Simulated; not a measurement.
**Ta2O5: band structure with PBEsol**

Ta2O5:

```
Ta O
1.0
     3.67700    0.00000    0.00000
     0.00000    3.89700    0.00000
     0.00000    0.00000    6.21700
Ta O
2 5
Cartesian
  0.0000 0.0000 0.0000
  1.8385 0.0000 3.1085
  0.0000 1.9485 0.0000
  1.8385 0.0000 0.0000
  1.8385 1.9485 3.1085
  0.0000 0.0000 4.2338
  0.0000 0.0000 1.9832
```

```json
{"Program": "unnamed code", "Task": "band structure", "Functional": "PBEsol", "Potentials or basis": "built-in PAW", "Cutoff": "420 eV (not typed: the program's choice for these potentials)", "k mesh": "7 × 7 × 5", "Occupations": "fermi-dirac, width 0.05 eV", "Spin": "no spin polarisation", "Path": "[[\"G\", \"X\", \"S\", \"Y\", \"G\", \"Z\", \"U\", \"R\", \"T\", \"Z\"], [\"Y\", \"T\"], [\"U\", \"X\"], [\"S\", \"R\"]]", "Points for each segment of the path": "10"}
```

* Pressure: 2.6 GPa
* Largest force: 0.829 eV/Å
* Band gap on the k mesh: 0.33 eV, indirect (least direct gap 0.50 eV)
* Band gap along the path: 0.19 eV, indirect (least direct gap 0.35 eV)

Forces on the atoms (eV/Å):
```
Ta   0.000  0.000  0.000
Ta   0.000  0.000  0.000
O    0.000  0.000  0.000
O    0.000  0.000  0.000
O    0.000  0.000  0.000
O    0.000  0.000 -0.829
O    0.000  0.000  0.829
```

Stress tensor (GPa, compression positive):
```
 2.85  0.00  0.00
 0.00 -6.68  0.00
 0.00  0.00 11.72
```

Levels at the corners of the path, in eV from the valence-band top:
| point | band 24 | band 25 | band 26 | band 27 | band 28 | band 29 | band 30 | band 31 | band 32 | band 33 |
| --- | --- | --- | --- | --- | --- | --- | --- | --- | --- | --- |
| Γ | -1.93 | -1.58 | -0.91 | -0.83 | -0.65 | 0.31 | 0.73 | 1.12 | 2.13 | 2.32 |
| X | -2.46 | -2.16 | -1.57 | -1.22 | -1.17 | 0.19 | 0.30 | 2.35 | 3.34 | 3.66 |
| S | -2.31 | -2.30 | -1.73 | -0.85 | 0.00 | 0.35 | 3.31 | 3.37 | 4.23 | 5.95 |
| Y | -2.59 | -2.51 | -1.73 | -1.36 | -0.80 | 0.55 | 2.19 | 3.68 | 3.73 | 5.38 |
| Γ | -1.93 | -1.58 | -0.91 | -0.83 | -0.65 | 0.31 | 0.73 | 1.12 | 2.13 | 2.32 |
| Z | -2.33 | -2.05 | -1.29 | -0.86 | -0.65 | 0.75 | 1.23 | 1.43 | 2.29 | 2.94 |
| U | -2.60 | -2.44 | -1.46 | -1.16 | -1.06 | 0.27 | 0.81 | 1.39 | 3.11 | 4.18 |
| R | -3.66 | -3.25 | -2.57 | -0.91 | 0.00 | 0.89 | 3.18 | 3.35 | 4.14 | 5.60 |
| T | -2.67 | -2.52 | -1.81 | -1.78 | -1.37 | 1.41 | 2.98 | 3.68 | 3.75 | 5.37 |
| Z | -2.33 | -2.05 | -1.29 | -0.86 | -0.65 | 0.75 | 1.23 | 1.43 | 2.29 | 2.94 |
| Y | -2.59 | -2.51 | -1.73 | -1.36 | -0.80 | 0.55 | 2.19 | 3.68 | 3.73 | 5.38 |
| T | -2.67 | -2.52 | -1.81 | -1.78 | -1.37 | 1.41 | 2.98 | 3.68 | 3.75 | 5.37 |
| U | -2.60 | -2.44 | -1.46 | -1.16 | -1.06 | 0.27 | 0.81 | 1.39 | 3.11 | 4.18 |
| X | -2.46 | -2.16 | -1.57 | -1.22 | -1.17 | 0.19 | 0.30 | 2.35 | 3.34 | 3.66 |
| S | -2.31 | -2.30 | -1.73 | -0.85 | 0.00 | 0.35 | 3.31 | 3.37 | 4.23 | 5.95 |
| R | -3.66 | -3.25 | -2.57 | -0.91 | 0.00 | 0.89 | 3.18 | 3.35 | 4.14 | 5.60 |

It took 6.4 s on 4 threads of Arm Neoverse V1 (shared host), peak memory 0.5 GiB.

Caveat: the k mesh misses the band edges, so the gap on the mesh is wider than the one along the path; the pressure holds a Pulay correction of +0.7 GPa for the finite cutoff; spin-orbit coupling is left out, which moves the levels of the heavy elements; the PAW data sets come from PBE, with cores solved anew for the run's functional, which leaves a small shift of forces and pressure. PBEsol gaps usually lie below the measured ones, often by a third to a half.
